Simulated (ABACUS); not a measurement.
# SiC (Moissanite 3C) (F-43m) in ABACUS: notebook

One crystal, SiC (Moissanite 3C), is run at these levels: PBE; tasks: single point.

Program: ABACUS 3.10.1. These are calculated values, not measurements. Logs are shortened: lines on timing, memory, paths and dates and some standing lists are left out, and cuts for length are marked.

**Experimental background.**

“Insight into the structural, elastic and electronic properties of a new orthorhombic 6O-SiC polytype”, 2020, pmc:7200658 quotes, for a bulk crystal of SiC: band gap 2.4 eV (indirect).

How close the calculation comes is told below.

## Step 1: Starting point

It takes space group F-43m (No. 216, cubic). Conventional cell: a = 4.358 Å, b = 4.358 Å, c = 4.358 Å, α = 90.00°, β = 90.00°, γ = 90.00°. Around Si (site symmetry -43m) lie 4 C at 1.89 Å. C (site symmetry -43m) has 4 Si at 1.89 Å as nearest neighbours.

## Step 2: Single point, PBE

The input, run_abacus.py:

```python
"""ABACUS run from a structure file: ASE reads it, the script writes STRU, KPT and INPUT."""
import re
import subprocess
from ase.io import read
from ase.units import Bohr

atoms = read("SiC.xyz")
atoms = atoms[(-atoms.numbers).argsort(kind="stable")]  # ABACUS lists atoms element by element
pseudo = {'Si': 'Si.upf', 'C': 'C.upf'}
orbital = {'Si': 'Si_confined-atom_7au_2s2p1d.orb', 'C': 'C_confined-atom_6au_2s2p1d.orb'}
magmoms = None
kmesh = [6, 6, 6]
params = {
    'suffix': 'SiC',
    'calculation': 'scf',
    'basis_type': 'lcao',
    'pseudo_dir': './',
    'orbital_dir': './',
    'symmetry': 1,
    'dft_functional': 'pbe',
    'ecutwfc': 100,
    'pseudo_rcut': 7,
    'nspin': 1,
    'nbands': 14,
    'ks_solver': 'genelpa',
    'smearing_method': 'fd',
    'smearing_sigma': 0.00367493,
    'scf_thr': 1e-07,
    'scf_nmax': 100,
    'mixing_type': 'broyden',
    'mixing_beta': 0.7,
    'cal_force': 1,
    'cal_stress': 1,
    'out_mul': 1,
    'out_chg': 1,
}

symbols = atoms.get_chemical_symbols()
elements = list(dict.fromkeys(symbols))
lines = ["ATOMIC_SPECIES"] + [f"{e} {atoms.get_masses()[symbols.index(e)]:.4f} {pseudo[e]}" for e in elements]
if orbital:
    lines += ["", "NUMERICAL_ORBITAL"] + [orbital[e] for e in elements]
lines += ["", "LATTICE_CONSTANT", f"{1 / Bohr:.10f}", "", "LATTICE_VECTORS"]
lines += [" ".join(f"{x:.10f}" for x in v) for v in atoms.cell]
lines += ["", "ATOMIC_POSITIONS", "Direct"]
for e in elements:
    lines += ["", e, "0.0", str(symbols.count(e))]
    for i, p in enumerate(atoms.get_scaled_positions(wrap=False)):
        if symbols[i] == e:
            mag = "" if magmoms is None else " mag " + " ".join(str(x) for x in (magmoms[i] if isinstance(magmoms[i], list) else [magmoms[i]]))
            lines.append(" ".join(f"{x:.10f}" for x in p) + " 1 1 1" + mag)
open("STRU", "w").write("\n".join(lines) + "\n")
open("KPT", "w").write("K_POINTS\n0\nGamma\n%d %d %d 0 0 0\n" % tuple(kmesh))
open("INPUT", "w").write("INPUT_PARAMETERS\n" + "".join(f"{k:<20s}{v}\n" for k, v in params.items()))

done = subprocess.run(['mpirun', '-np', '4', 'abacus'])
if done.returncode:
    raise SystemExit(done.returncode)
log = open("OUT.SiC/running_scf.log").read()
print("final energy (eV):", re.findall(r"FINAL_ETOT_IS (\S+)", log))
```

The input, SiC.xyz:

```xyz
2
Lattice="0.0000000000 2.1790000000 2.1790000000 2.1790000000 0.0000000000 2.1790000000 2.1790000000 2.1790000000 0.0000000000" Properties=species:S:1:pos:R:3 pbc="T T T"
Si     0.0000000000      0.0000000000      0.0000000000
C      3.2685000000      3.2685000000      3.2685000000
```

Potentials or basis: PseudoDojo NC FR 0.4 PBE standard, DZP LCAO (the cutoffs set its grid).

Launch:

```console
> OMP_NUM_THREADS=1 python run_abacus.py > log
```

running log:

```text
ABACUS v3.10.1

               Atomic-orbital Based Ab-initio Computation at UStc

 ------------------------------------------------------------------------------------

 READING GENERAL INFORMATION
                           global_out_dir = OUT.SiC/
                           global_in_card = INPUT
                               pseudo_dir = ./
                              orbital_dir = ./
                                    DSIZE = 4
                                    GSIZE = 1

 READING UNITCELL INFORMATION
                                    ntype = 2
                  lattice constant (Bohr) = 1.88973
              lattice constant (Angstrom) = 1

 READING ATOM TYPE 1
                               atom label = Si
                      L=0, number of zeta = 2
                      L=1, number of zeta = 2
                      L=2, number of zeta = 1
             number of atom for this type = 1

 READING ATOM TYPE 2
                               atom label = C
                      L=0, number of zeta = 2
                      L=1, number of zeta = 2
                      L=2, number of zeta = 1
             number of atom for this type = 1

                        TOTAL ATOM NUMBER = 2
DIRECT COORDINATES
    atom                   x                   y                   z     mag                  vx                  vy                  vz
taud_Si1            0.0000000000        0.0000000000        0.0000000000  0.0000        0.0000000000        0.0000000000        0.0000000000
taud_C1            0.7500000000        0.7500000000        0.7500000000  0.0000        0.0000000000        0.0000000000        0.0000000000

                          Volume (Bohr^3) = 139.636
                             Volume (A^3) = 20.6919

 Lattice vectors: (Cartesian coordinate: in unit of a_0)
                   +0              +2.179              +2.179
               +2.179                  +0              +2.179
               +2.179              +2.179                  +0
 Reciprocal vectors: (Cartesian coordinate: in unit of 2 pi/a_0)
            -0.229463           +0.229463           +0.229463
            +0.229463           -0.229463           +0.229463
            +0.229463           +0.229463           -0.229463
 The esolver type has been set to : ksdft_lcao

                PAO radial cut off (Bohr) = 7

 Read in pseudopotential file is Si.upf
                     pseudopotential type = NC
          exchange-correlation functional = PBE
                 nonlocal core correction = 1
                        valence electrons = 4
                                     lmax = 2
                           number of zeta = 2
                     number of projectors = 6
                           L of projector = 0
[... 5 lines left out ...]
                PAO radial cut off (Bohr) = 7

 Read in pseudopotential file is C.upf
                     pseudopotential type = NC
          exchange-correlation functional = PBE
                 nonlocal core correction = 1
                        valence electrons = 4
                                     lmax = 1
                           number of zeta = 2
                     number of projectors = 4
                           L of projector = 0
                           L of projector = 0
                           L of projector = 1
                           L of projector = 1
     initial pseudo atomic orbital number = 8

 SETUP THE ELECTRONS NUMBER
            electron number of element Si = 4
      total electron number of element Si = 4
             electron number of element C = 4
       total electron number of element C = 4
            AUTOSET number of electrons:  = 8
                           occupied bands = 4
                                   NLOCAL = 26
                                   NBANDS = 14
                                   NBANDS = 14
                                   NLOCAL = 26

 SETUP THE PLANE WAVE BASIS
 energy cutoff for charge/potential (unit:Ry) = 400
            fft grid for charge/potential = [ 40, 40, 40 ]
                        fft grid division = [ 5, 5, 5 ]
        big fft grid for charge/potential = [ 8, 8, 8 ]
                                     nbxx = 128
                                     nrxx = 16000

 SETUP PLANE WAVES FOR CHARGE/POTENTIAL
                    number of plane waves = 18883
                         number of sticks = 931

 PARALLEL PW FOR CHARGE/POTENTIAL
     PROC   COLUMNS(POT)             PW
[... 58 lines left out ...]
                                       S4 = 6
                                       S6 = 0
               POINT GROUP IN SPACE GROUP = T_d

 SETUP K-POINTS
                                    nspin = 1
                   Input type of k points = Monkhorst-Pack(Gamma)
                                   nkstot = 216
                       right hand lattice = 1
(for reciprocal lattice: )
                             BRAVAIS TYPE = 2
                     BRAVAIS LATTICE NAME = 02. Cubic I (body-centered)
                                    ibrav = 2
                       right hand lattice = 1
(for k-lattice: )
                             BRAVAIS TYPE = 2
                     BRAVAIS LATTICE NAME = 02. Cubic I (body-centered)
                                    ibrav = 2
                       right hand lattice = 1
                        ROTATION MATRICES = 48
                               nkstot_ibz = 16
K-POINTS REDUCTION ACCORDING TO SYMMETRY
     IBZ    DIRECT_X    DIRECT_Y    DIRECT_Z  WEIGHT  ibz2bz
       1  0.00000000  0.00000000  0.00000000  0.0046       0
       2  0.16666667  0.16666667  0.16666667  0.0370       1
       3  0.33333333  0.33333333  0.33333333  0.0370       2
       4  0.50000000  0.50000000  0.50000000  0.0185       3
       5  0.16666667  0.16666667  0.00000000  0.0278       7
       6  0.33333333  0.33333333  0.16666667  0.1111       8
[... 8 lines left out ...]
      15  0.50000000  0.33333333 -0.33333333  0.1111      52
      16  0.50000000  0.33333333 -0.16666667  0.0556      58

                               nkstot now = 16
[... K-POINTS DIRECT COORDINATES: 16 rows ...]

           k-point number in this process = 16
       minimum distributed K point number = 16
[... stars of the k points ...]

[... K-POINTS CARTESIAN COORDINATES: 16 rows ...]

[... K-POINTS DIRECT COORDINATES: 16 rows ...]

 SETUP PLANE WAVES FOR WAVE FUNCTIONS
     energy cutoff for wavefunc (unit:Ry) = 100
              fft grid for wave functions = [ 40, 40, 40 ]
                    number of plane waves = 3119
                         number of sticks = 283

 PARALLEL PW FOR WAVE FUNCTIONS
     PROC   COLUMNS(POT)             PW
        1             70            779
        2             71            780
        3             71            780
        4             71            780
 --------------- sum -------------------
        4            283           3119

 SET NONLOCAL PSEUDOPOTENTIAL PROJECTORS
 SET NONLOCAL PSEUDOPOTENTIAL PROJECTORS
 max number of nonlocal projetors among all species is 6

 -------------------------------------------
 SELF-CONSISTENT
 -------------------------------------------

 SETUP SEARCHING RADIUS FOR PROGRAM TO SEARCH ADJACENT ATOMS
                  longest orb rcut (Bohr) = 7
   longest nonlocal projector rcut (Bohr) = 1.94
                     search radius (Bohr) = 17.9
              searching radius is (Bohr)) = 17.9
         searching radius unit is (Bohr)) = 1.89
                         PeriodicBoundary = 1
                        Radius(unit:lat0) = 9.46
                                   glayer = [ 5, 5, 5 ]
                             glayer_minus = [ 4, 4, 4 ]

Find the coordinate range of the input atom(unit:lat0).
                                  min_tau = [ -17.4, -17.4, -17.4 ]
                                  max_tau = [ 20.7, 20.7, 20.7 ]
                                BoxNumber = [ 9, 9, 9 ]

 SETUP EXTENDED REAL SPACE GRID FOR GRID INTEGRATION
                          real space grid = [ 40, 40, 40 ]
                 big cell numbers in grid = [ 8, 8, 8 ]
             meshcell numbers in big cell = [ 5, 5, 5 ]
                        extended fft grid = [ 12, 12, 12 ]
                dimension of extened grid = [ 33, 33, 33 ]
                            UnitCellTotal = 125
              Atom number in sub-FFT-grid = 2
    Local orbitals number in sub-FFT-grid = 26
                                ParaV.nnr = 13729
                                 init_chg = atomic

 LCAO ALGORITHM --------------- ION=   1  ELEC=   1--------------------------------

 Density error is 0.267615461949
----------------------------------------------------------
     Energy           Rydberg                 eV
----------------------------------------------------------
 E_KohnSham     -20.3758811368       -277.2280852306
 E_Harris       -19.3274605277       -262.9635910466
 E_Fermi        0.7172058734         9.7580865168
----------------------------------------------------------
[... 80 lines left out ...]
 Density error is 4.56774348023e-09
----------------------------------------------------------
     Energy           Rydberg                 eV
----------------------------------------------------------
 E_KohnSham     -20.5137829925       -279.1043362338
 E_KS(sigma->0) -20.5137829907       -279.1043362094
 E_Harris       -20.5137829737       -279.1043359776
 E_band         2.1188690007         28.8286917245
 E_one_elec     5.6608958476         77.0204393118
 E_Hartree      2.3057000329         31.3706583263
 E_xc           -7.5491571132        -102.7115518369
 E_Ewald        -20.9312217562       -284.7838819862
 E_entropy(-TS) -0.0000000036        -0.0000000488
 E_descf        0.0000000000         0.0000000000
 E_exx          0.0000000000         0.0000000000
 E_Fermi        0.7498507808         10.2022432680
----------------------------------------------------------

 charge density convergence is achieved
 final etot is -279.10433623 eV
 EFERMI = 10.202243268 eV

 STATE ENERGY(eV) AND OCCUPATIONS    NSPIN == 1
 1/16 kpoint (Cartesian) = 0.0000 0.0000 0.0000 (594 pws)
       1       -5.82820     0.00925926
       2        9.51989     0.00925925
       3        9.51989     0.00925925
       4        9.51989     0.00925925
       5        16.6902    4.09728e-59
       6        16.7866    5.95947e-60
       7        16.7866    5.95947e-60
       8        16.7866    5.95947e-60
       9        24.1108        0.00000
      10        24.1108        0.00000
      11        26.9271        0.00000
      12        29.0172        0.00000
      13        29.0172        0.00000
      14        29.0172        0.00000
[... 66 lines left out ...]
       1       -3.96777       0.222222
       2        4.72027       0.222222
       3        7.71207       0.222222
       4        7.76014       0.222222
       5        14.4879    1.32505e-38
       6        17.4083    5.69844e-64
       7        18.6465    1.00116e-74
       8        19.2353    7.69529e-80
       9        22.5858        0.00000
      10        25.8726        0.00000
      11        29.3384        0.00000
      12        32.5595        0.00000
      13        32.5884        0.00000
      14        35.5331        0.00000

[... levels at 10 further k points ...]

 correction force for each atom along direction 1 is -0.00508591
 correction force for each atom along direction 2 is 0.00104889
 correction force for each atom along direction 3 is 0.0100702
------------------------------------------------------------------------------------------
 TOTAL-FORCE (eV/Angstrom)
------------------------------------------------------------------------------------------
                       Si1         0.0000000000         0.0000000000         0.0000000000
                        C1         0.0000000000         0.0000000000         0.0000000000
------------------------------------------------------------------------------------------

----------------------------------------------------------------
 TOTAL-STRESS (KBAR)
----------------------------------------------------------------
        73.9677716207         0.0000000000        -0.0000000000
         0.0000000000        73.9677716207        -0.0000000000
         0.0000000000        -0.0000000000        73.9677716207
----------------------------------------------------------------
 TOTAL-PRESSURE: 73.967772 KBAR

 --------------------------------------------
 !FINAL_ETOT_IS -279.1043362337961753 eV
 --------------------------------------------
```

Run time: 8.3 s. Hardware: 4 MPI ranks of AMD EPYC (Zen 3), shared host; peak memory 0.36 GiB.

What came out:

```
Free energy            : -279.1043 eV
Pressure               : 7.4 GPa
Band gap on the k mesh : 1.36 eV, indirect (least direct gap 4.58 eV)
Mulliken charges       : Si +0.27; C -0.27 e
```

Caveat: the atomic orbitals were generated for these runs and aren't a published set; Mulliken charges move with the basis; the basis of atomic orbitals isn't converged, which shifts pressures, moduli and gaps.

## Step 3: Single point, PBE, spin-orbit coupling, no magnetisation

run_abacus.py, as its differences from that of step 2:

```diff
@@ -18,3 +18,3 @@
     'orbital_dir': './',
-    'symmetry': 1,
+    'symmetry': 0,
     'dft_functional': 'pbe',
@@ -22,4 +22,4 @@
     'pseudo_rcut': 7,
-    'nspin': 1,
-    'nbands': 14,
+    'nspin': 4,
+    'nbands': 28,
     'ks_solver': 'genelpa',
@@ -30,7 +30,11 @@
     'mixing_type': 'broyden',
-    'mixing_beta': 0.7,
+    'mixing_beta': 0.4,
     'cal_force': 1,
     'cal_stress': 1,
+    'noncolin': 0,
+    'lspinorb': 1,
     'out_mul': 1,
     'out_chg': 1,
+    'out_pot': 2,
+    'out_elf': 0,
 }
```

SiC.xyz is that of step 2.

Potentials or basis: PseudoDojo NC FR 0.4 PBE standard, DZP LCAO (the cutoffs set its grid).

Launch:

```console
> OMP_NUM_THREADS=1 python run_abacus.py > log
```

It took 38 s on 4 MPI ranks of AMD EPYC (Zen 3), shared host; peak memory 0.48 GiB.

It converged, with:

```
Free energy            : -279.1041 eV
Pressure               : 7.4 GPa
Band gap on the k mesh : 1.36 eV, indirect (least direct gap 4.57 eV)
Mulliken charges       : Si +0.27; C -0.27 e
```

Caveat: the atomic orbitals were generated for these runs and aren't a published set; Mulliken charges move with the basis; the basis of atomic orbitals isn't converged, which shifts pressures, moduli and gaps.

## Step 4: How close it comes

Step 2. Measured gap of SiC: 2.4 eV (indirect; quoted in “Insight into the structural, elastic and electronic properties of a new orthorhombic 6O-SiC polytype”, 2020, pmc:7200658). This calculation gives 1.36 eV (-1.04 eV). The value is that of PBE in an atomic basis (PseudoDojo NC FR 0.4 PBE standard, DZP LCAO (the cutoffs set its grid)), whose error adds to the functional's, on a finite k mesh, which can miss the band edges, without temperature or zero-point motion. Semilocal functionals fall short of measured gaps as a rule.

Step 3. Measured gap of SiC: 2.4 eV (indirect; quoted in “Insight into the structural, elastic and electronic properties of a new orthorhombic 6O-SiC polytype”, 2020, pmc:7200658). This calculation gives 1.36 eV (-1.04 eV). The value is that of PBE in an atomic basis (PseudoDojo NC FR 0.4 PBE standard, DZP LCAO (the cutoffs set its grid)), whose error adds to the functional's, on a finite k mesh, which can miss the band edges, without temperature or zero-point motion. Semilocal functionals fall short of measured gaps as a rule.
